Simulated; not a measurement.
**LaAs under changes of volume**

One of the cells (29.090 Å³/atom); the others are scaled copies at fixed shape and fractional positions:

```
CELL_PARAMETERS angstrom
0.00000 3.07550 3.07550
3.07550 0.00000 3.07550
3.07550 3.07550 0.00000
ATOMIC_POSITIONS crystal
La 0.50000 0.50000 0.50000
As 0.00000 0.00000 0.00000
```

| Quantity | Value |
| --- | --- |
| Program | unnamed code |
| Functional | r2SCAN |
| Potentials or basis | all-electron LAPW, non-relativistic |
| Cutoff | 154 eV (chosen from the basis error) |
| Basis error allowed | 0.002 eV/atom |
| k mesh | 8 × 8 × 8 |
| Occupations | fermi-dirac, width 0.01 eV |
| Spin | no spin polarisation |
| Hubbard terms | La f U = 7 eV |

| volume (Å³/atom) | energy over the lowest point (meV/atom) | pressure (GPa) |
| --- | --- | --- |
| 27.345 | 85.89 | 9.3 |
| 27.927 | 56.06 | 7.2 |
| 28.508 | 33.23 | 5.4 |
| 29.090 | 16.79 | 3.7 |
| 29.672 | ? | ? |
| 30.254 | 0.53 | 0.8 |
| 30.836 | 0.00 | -0.5 |

Question: What does the run at 29.672 Å³/atom give?

Answer: Energy over the lowest point 5.98 meV/atom; pressure 2.2 GPa.

Worked out: A Birch-Murnaghan fit of order 3 (a polynomial in V^(-2/3)) to the other rows has its minimum at 30.62 Å³/atom with B0 = V·E''(V) = 66 GPa and B' = 3.7. It gives 6.01 meV/atom at 29.672 Å³/atom, against the run's 5.98, and -dE/dV = 2.2 GPa, against 2.2.

Energies are extrapolated to zero smearing.

Caveats: U is the effective U less J, on atomic orbitals that reach past the spheres; relativity is left out, which matters for the heavier elements; the U is typed as a test and isn't derived for this compound; U without spin polarisation on a metal has little footing (some runs).

Cost: 7 timed runs behind this (r2SCAN+U single point; inputs of 2 atoms) needed 4.8 to 5 s of wall time each (median 4.9 s), on 2 threads of Arm Neoverse V2. Launch command: `dft run input.yaml --threads 2 --pin off --max-ram 6144MiB --backend cpu --events-out ev --progress --plain --runs-dir out`. The hosts were shared with other jobs. The program was a development build.
